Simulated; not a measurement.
# Ti2O (P-3m1): notebook

The runs below take Ti2O through single point, relaxation of cell and atoms, with PBE, PBE+D3(BJ).

Program: an electronic-structure code. These are calculated values, not measurements. Logs are shortened: lines on timing, memory, paths and dates and some standing lists are left out, and cuts for length are marked.

### 1 The structure

Symmetry: P-3m1, No. 164, trigonal system. Conventional cell: a = 2.919 Å, b = 2.919 Å, c = 4.713 Å, α = 90.00°, β = 90.00°, γ = 120.00°. Around Ti (site symmetry 3m) lie 3 O at 2.14 Å. O (site symmetry -3m) is surrounded by 6 Ti at 2.14 Å.

### 2 Single point, PBE

The input, input.yaml:

```yaml
crystal:
  lattice:
    - [2.9194, 0.0, 0.0]
    - [-1.4597, 2.5282745638, 0.0]
    - [0.0, 0.0, 4.713]
  atoms:
    - { symbol: Ti, position: [0.3333333333, 0.6666666667, 0.72126] }
    - { symbol: Ti, position: [0.6666666667, 0.3333333333, 0.27874] }
    - { symbol: O, position: [0.0, 0.0, 0.0] }
hamiltonian:
  xc: pbe
  pseudopotentials: { kind: paw }
kpoints:
  mp_grid: { grid: [10, 10, 6] }
scf:
  occupations: { method: gaussian, width: 0.028 }
output:
  forces: true
  stress: true
  eigenvalues: true
```

Potentials or basis: built-in PAW.

Started as:

```
> dft run input.yaml --threads 2 --pin off --max-ram 5632MiB --backend cpu --events-out ev --progress --plain --runs-dir out
```

The program printed:

```text
Warning: RAYON_NUM_THREADS=2 ignored (pool sized by the plan → 2); use --threads N
Engine: dft, x86_64-unknown-linux-gnu
Pseudopotentials: kind: paw
Pseudopotential: Ti, paw, valence charge 12, recommended cutoff 420 eV (normal), Ti.paw
Pseudopotential: O, paw, valence charge 6, recommended cutoff 420 eV (normal), O.paw
Functional definition: PBE
  parameter kappa = 0.804
  parameter beta = 0.06672455060314922
  exchange = pbe_x(kappa = kappa, mu = beta*pi^2/3)
  correlation = pbe_c(beta = beta)
Crystal: 3 atoms, lattice volume = 34.787 Å³
Basis set: ecut = 420 eV, 687 PW (Γ), exchange–correlation on 40×40×64 points (8 copies of the dense FFT grid, shifted against one another)
Bands: 19, of which v1, the nominal top of the filled ones, is band 15 counted from 1 (14 counted from 0)
Symmetry: 12 space group operations
Space group: P-3m1 (ITA 164), of the structure as read, at distance tolerance 3.3e-5 Å
k-points: 72 of 600
Non-local potential: Ti, projectors of the file, l = 0: 3, l = 1: 2, l = 2: 3, l = 3: 1
Non-local potential: O, projectors of the file, l = 0: 2, l = 1: 2, l = 2: 1
PAW form: soft (Blöchl's): semilocal exchange-correlation on the pseudo side does not see the compensation charge
PAW one-centre angular grid: Ti, 590 points (default); XC on 64 Gauss nodes
PAW one-centre angular grid: O, 110 points (default); XC on 64 Gauss nodes
Initial density: superposition of atomic densities (neutral atoms: chi_scale 0, normalization atom), corrected by the library's trained network
Initial wavefunctions: pseudopotential atomic-orbital guess
Functional: x = pbe(κ = 0.804, μ = 0.2195149727645171), c = pbe(β = 0.06672455060314922)
SCF iter   1: F=—  HF=-5569.577066 eV  |F-HF|=—  |Δ(HF+E_count)|=         —  Δρ=7.69e-3  dr2=2.42e-2  ethr=1.77e-3  ⟨swp⟩=4.2  Hψ=5124  notcnv=0
preconditioner: auto → none  [insulator: Δε(μ)=0.076 eV  Ē_g=8.112 eV  σ=0.028 eV  W_gap=0.60  n_scr=8 (ndim 8)  ℏωp=23.6 eV  f_vac=0.000  D(μ)=0.59/eV (n_scr^D=2)  ε∞_Penn≈9.4]
SCF iter   2: F=—  HF=-5569.572171 eV  |F-HF|=—  |Δ(HF+E_count)|=   4.89e-3  Δρ=3.64e-3  dr2=2.79e-3  ethr=8.05e-5  ⟨swp⟩=2.0  Hψ=2594  notcnv=0  defer=6
SCF iter   3: F=—  HF=-5569.571865 eV  |F-HF|=—  |Δ(HF+E_count)|=   3.06e-4  Δρ=1.70e-3  dr2=4.93e-4  ethr=9.31e-6  ⟨swp⟩=2.0  Hψ=2391  notcnv=0  defer=6
SCF iter   4: F=—  HF=-5569.571942 eV  |F-HF|=—  |Δ(HF+E_count)|=   7.70e-5  Δρ=6.86e-4  dr2=8.48e-5  ethr=1.64e-6  ⟨swp⟩=2.0  Hψ=1540  notcnv=0  defer=6
SCF iter   5: F=—  HF=-5569.571986 eV  |F-HF|=—  |Δ(HF+E_count)|=   4.35e-5  Δρ=1.43e-4  dr2=2.88e-6  ethr=2.83e-7  ⟨swp⟩=2.0  Hψ=1631  notcnv=0  defer=6
SCF iter   6: F=-5569.571987 eV  HF=-5569.571987 eV  |F-HF|=4.19e-8  |Δ(HF+E_count)|=   1.43e-6  Δρ=2.05e-5  dr2=4.99e-8  ethr=3.33e-10  ⟨swp⟩=2.7  Hψ=5149  notcnv=0
SCF 1 converged in 6 iterations: F = -5569.571987 eV  dr2 = 4.99e-8
SCF converged after 6 iterations
Free energy (F): -5569.571987 eV
Harris-Foulkes:  -5569.571987 eV  (|F-HF|=4.19e-8)
Internal energy: -5569.571752 eV  (E = F + TS)
E sigma→0 (E₀):  -5569.571870 eV
Entropy (-TS):   -0.000235 eV (-0.078 meV/atom)
Fermi energy:    16.096570 eV
--- Per-component energies (eV) ---
  E_band       = -235.563778
  E_kinetic    = 726.902214
  E_local      = -1666.229718  (includes V_loc(G=0)·N_el)
  E_nonlocal   = 63.102733
  E_hartree    = 680.201963
  E_xc         = -271.743418
  E_vxc        = -342.248867  (∫ρ·V_xc dr)
  E_paw        = -2253.452929  (= ΣΔE_a)
  E_vpaw       = -377.496198  (= ΣTr[D̂ρ^β])
  E_aug_tail   = 0.002643  (compensation charges beyond the density's cutoff)
  E_ewald      = -2848.355238
  E_smearing   = -0.000235  (= −TS)
  E_closure    = 0.000000  (closes the sum)
  Σ components = -5569.571987   (vs F -5569.571987, Δ=0.00e0)
--- Forces (eV/Å), atoms counted from 1 ---
  atom   1  Ti     0.00000000    -0.00000000     1.08116711
  atom   2  Ti    -0.00000000     0.00000000    -1.08116711
  atom   3  O      0.00000000    -0.00000000     0.00000000
  max |Σ_I F_I| component: 1.85e-17 eV/Å
--- Stress (GPa, compression-positive) ---
        9.949587       0.000000      -0.000000
       -0.000000       9.949587       0.000000
       -0.000000       0.000000      15.792848
  P = ⅓ Tr σ = 11.8973 GPa (118.973 kbar)
--- Band table (eV; the first three rows and the last of 72) ---
  k-point 0: bands = ["-40.9997", "-40.8176", "-17.7421", "-16.9631", "-16.9631", "-16.8516", "-16.8376", "-16.8376", "-4.9508", "8.5263", "10.3683", "10.3683", "12.4050", "15.6858", "16.5091", "16.5833", "16.5833", "17.0670", "17.0670"]
  k-point 1: bands = ["-40.9927", "-40.8249", "-17.6911", "-16.9600", "-16.9600", "-16.9096", "-16.8407", "-16.8407", "-4.9316", "8.3902", "10.3445", "10.3445", "12.7313", "15.3956", "16.5355", "16.5355", "16.8361", "17.0823", "17.0823"]
  k-point 2: bands = ["-40.9764", "-40.8417", "-17.5560", "-17.0585", "-16.9532", "-16.9532", "-16.8476", "-16.8476", "-4.8931", "8.1512", "10.2976", "10.2976", "13.4843", "14.9386", "16.3242", "16.3242", "17.3085", "17.5892", "17.5892"]
  k-point 71: bands = ["-40.8239", "-40.8093", "-17.4939", "-17.4931", "-17.3400", "-17.2280", "-16.9553", "-16.9350", "-4.3960", "8.4029", "8.8193", "9.2712", "14.4900", "15.2379", "15.2488", "17.3388", "17.4442", "17.9891", "18.9105"]
```

Run time: 2.9 s. Hardware: 2 threads of Intel Xeon at 2.50GHz (Skylake/Cascade Lake), shared host; peak memory 0.36 GiB.

Results:

- Free energy: -5569.5720 eV
- Pressure: 11.9 GPa
- Largest force: 1.081 eV/Å
- Band gap on the k mesh: none (metal or under the smearing width)

Forces in eV/Å, atoms in the order of the input:
```
Ti   0.000  0.000  1.081
Ti   0.000  0.000 -1.081
O    0.000  0.000  0.000
```

Levels at points of the mesh, in eV from the Fermi level:
| k point | band 11 | band 12 | band 13 | band 14 | band 15 | band 16 | band 17 | band 18 | band 19 |
| --- | --- | --- | --- | --- | --- | --- | --- | --- | --- |
| (0.00, 0.00, 0.00) | -5.73 | -5.73 | -3.69 | -0.41 | 0.41 | 0.49 | 0.49 | 0.97 | 0.97 |
| (0.00, 0.00, -0.50) | -5.82 | -5.82 | -1.99 | -1.57 | 0.13 | 0.13 | 1.45 | 2.00 | 2.00 |
| (0.00, -0.50, 0.00) | -6.89 | -6.26 | -2.79 | -1.37 | -0.45 | 1.28 | 1.71 | 3.01 | 3.11 |
| (0.00, -0.50, -0.50) | -6.91 | -6.15 | -1.58 | -1.39 | -0.61 | -0.38 | 0.85 | 2.99 | 3.11 |

Caveat: the pressure holds a Pulay correction of +0.4 GPa for the finite cutoff; semilocal functionals often make such compounds metallic where correlation or magnetic order opens a gap, which also shifts bond lengths; forces of over 1 eV/Å show positions far from the minimum, so gaps and moduli don't describe the material at rest.

### 3 Relaxation of cell and atoms, PBE+D3(BJ)

Edit input.yaml of step 2 so:

```diff
@@ -12,2 +12,3 @@
   pseudopotentials: { kind: paw }
+  dispersion: d3bj
 kpoints:
@@ -15,3 +16,3 @@
 scf:
-  occupations: { method: gaussian, width: 0.028 }
+  occupations: { method: fermi_dirac, width: 0.05 }
 output:
@@ -20 +21,5 @@
   eigenvalues: true
+relax:
+  f_tol: 0.01
+  max_steps: 40
+  cell: { stress_tol: 0.05 }
```

Potentials or basis: built-in PAW.

Started as:

```
> dft run input.yaml --threads 2 --pin off --max-ram 5632MiB --backend cpu --events-out ev --progress --plain --runs-dir out
```

Wall time 26 s (2 threads of Intel Xeon at 2.50GHz (Skylake/Cascade Lake), shared host); peak memory 0.39 GiB.

It converged, with:

| Property | Result |
| --- | --- |
| Free energy | -5571.1589 eV |
| Relaxed volume | 11.88 Å³/atom |
| Relaxed cell | a = 2.940 Å, b = 2.940 Å, c = 4.760 Å, α = 90.00°, β = 90.00°, γ = 120.00° |
| Space group after relaxing (to 0.05 Å) | P-3m1 (No. 164) |
| Energy gained by relaxing | 22.8 meV/atom |
| Ionic steps | 8 |
| Pressure after relaxing | 0.0 GPa |
| Band gap on the k mesh | none (metal or under the smearing width) |

Step by step:
```
step  energy change (eV)  largest force (eV/Å)  volume (Å³)
   1              0.0000                1.1048        34.79
   2             -0.0405                0.2643        36.33
   3             -0.0653                0.0064        35.77
   4             -0.0664                0.0179        35.61
   5             -0.0664                0.0055        35.62
   6             -0.0685                0.0053        35.62
   7             -0.0685                0.0005        35.64
   8             -0.0685                0.0005        35.64
```

Final structure:
```cif
data_structure
_symmetry_space_group_name_H-M 'P 1'
_symmetry_Int_Tables_number 1
_cell_length_a 2.9404
_cell_length_b 2.9404
_cell_length_c 4.7598
_cell_angle_alpha 90.000
_cell_angle_beta 90.000
_cell_angle_gamma 120.000
_cell_volume 35.64
loop_
_atom_site_label
_atom_site_type_symbol
_atom_site_fract_x
_atom_site_fract_y
_atom_site_fract_z
_atom_site_occupancy
Ti1 Ti 0.33333 0.66667 0.73249 1
Ti2 Ti 0.66667 0.33333 0.26751 1
O1 O 0.00000 0.00000 0.00000 1
```

Levels at points of the mesh, in eV from the Fermi level:
```tsv
k point	band 13	band 14	band 15	band 16	band 17	band 18
(0.00, 0.00, 0.00)	-3.70	-0.15	0.21	0.57	0.57	1.12
(0.00, 0.00, -0.50)	-1.78	-1.72	0.14	0.14	1.26	1.99
(0.00, -0.50, 0.00)	-2.66	-1.31	-0.50	1.20	1.80	2.90
(0.00, -0.50, -0.50)	-1.64	-1.28	-0.55	-0.33	1.04	2.78
```

Caveat: the plane-wave basis is chosen anew once the cell has moved, so the energies of steps on either side of that aren't comparable; the pressure holds a Pulay correction of +0.4 GPa for the finite cutoff; semilocal functionals often make such compounds metallic where correlation or magnetic order opens a gap, which also shifts bond lengths; pairwise dispersion overbinds metals, which lowers pressure and volume. Zero-point motion and thermal expansion aren't in these numbers.
